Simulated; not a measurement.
The geometry is COD entry 1539275, unchecked; take it as a test cell. The listed cell was then made from it by scaling, straining or moving an atom.

An input for InRh: DFT, PBEsol, PAW with the program's default frozen-core files, scalar-relativistic. The PAW files were made with PBE; their cores are remade for this functional.

Command: `dft run input.yaml --threads 1 --pin off --max-ram 3072MiB --backend cpu --events-out ev --progress --plain --runs-dir out` The run took 5.9 s on 1 thread of Arm Neoverse V1 (shared host), peak memory 0.41 GiB.

```yaml
crystal:
  lattice:
    - [3.196, 0.0, 0.0]
    - [0.0, 3.196, 0.0]
    - [0.0, 0.0, 3.13208]
  atoms:
    - { symbol: In, position: [0.5, 0.5, 0.5] }
    - { symbol: Rh, position: [0.0, 0.0, 0.0] }
kpoints:
  mp_grid: { grid: [10, 10, 10] }
scf:
  occupations: { method: fermi_dirac, width: 0.03 }
hamiltonian:
  xc: pbesol
  pseudopotentials: { kind: paw }
output:
  forces: true
  stress: true
  eigenvalues: true
  efg: { contact_densities: true }
```

Set-up and iterations as logged by the program (the results part is left out, to be predicted):

```
Engine: dft
Pseudopotentials: kind: paw
Pseudopotential: In, paw, valence charge 13, recommended cutoff 420 eV (normal)
Pseudopotential: Rh, paw, valence charge 17, recommended cutoff 420 eV (normal)
Functional definition: PBEsol
  exchange = pbesol_x
  correlation = pbesol_c
Crystal: 2 atoms, lattice volume = 31.992 Å³
Basis set: ecut = 420 eV, 619 PW (Γ), exchange–correlation on 48×48×48 points (8 copies of the dense FFT grid, shifted against one another)
Bands: 19, of which v1, the nominal top of the filled ones, is band 15 counted from 1 (14 counted from 0)
Symmetry: 16 space group operations
Space group: P4/mmm (ITA 123), of the structure as read, at distance tolerance 3.2e-5 Å
k-points: 126 of 1000
Non-local potential: In, projectors of the file, l = 0: 2, l = 1: 2, l = 2: 2, l = 3: 2
Non-local potential: Rh, projectors of the file, l = 0: 3, l = 1: 2, l = 2: 2, l = 3: 1
PAW form: soft (Blöchl's): semilocal exchange-correlation on the pseudo side does not see the compensation charge
PAW frozen core: In, regenerated for the run's functional, and the local potential with it (the file was generated under x = pbe(κ = 0.804, μ = 0.2195149727645171), c = pbe(β = 0.06672455060314922))
PAW frozen core: Rh, regenerated for the run's functional, and the local potential with it (the file was generated under x = pbe(κ = 0.804, μ = 0.2195149727645171), c = pbe(β = 0.06672455060314922))
PAW one-centre angular grid: In, 590 points (default); XC on 64 Gauss nodes
PAW one-centre angular grid: Rh, 590 points (default); XC on 64 Gauss nodes
Initial density: superposition of atomic densities (neutral atoms: chi_scale 0, normalization atom), corrected by the library's trained network
Initial wavefunctions: pseudopotential atomic-orbital guess
Functional: x = pbesol(κ = 0.804, μ = 0.12345679012345678), c = pbesol(β = 0.046)
SCF iter   1: F=—  HF=-11865.021267 eV  |F-HF|=—  |Δ(HF+E_count)|=         —  Δρ=1.07e-2  dr2=4.32e-2  ethr=1.77e-3  ⟨swp⟩=5.4  Hψ=10531  notcnv=0
SCF iter   2: F=—  HF=-11865.015847 eV  |F-HF|=—  |Δ(HF+E_count)|=   5.42e-3  Δρ=6.10e-3  dr2=1.64e-2  ethr=1.44e-4  ⟨swp⟩=2.0  Hψ=3849  notcnv=0  defer=7
SCF iter   3: F=—  HF=-11865.012677 eV  |F-HF|=—  |Δ(HF+E_count)|=   3.17e-3  Δρ=1.24e-3  dr2=2.96e-4  ethr=5.47e-5  ⟨swp⟩=2.0  Hψ=3352  notcnv=0  defer=7
SCF iter   4: F=—  HF=-11865.012555 eV  |F-HF|=—  |Δ(HF+E_count)|=   1.22e-4  Δρ=3.03e-4  dr2=2.71e-5  ethr=9.86e-7  ⟨swp⟩=2.0  Hψ=3299  notcnv=0  defer=7
SCF iter   5: F=—  HF=-11865.012549 eV  |F-HF|=—  |Δ(HF+E_count)|=   6.30e-6  Δρ=6.14e-5  dr2=4.98e-7  ethr=9.05e-8  ⟨swp⟩=2.2  Hψ=3750  notcnv=0  defer=7
SCF iter   6: F=-11865.012549 eV  HF=-11865.012549 eV  |F-HF|=5.48e-9  |Δ(HF+E_count)|=   1.39e-7  Δρ=8.34e-6  dr2=1.07e-8  ethr=3.33e-10  ⟨swp⟩=5.2  Hψ=10651  notcnv=0
```

What pressure will this run report?

2.49 GPa (positive in compression).
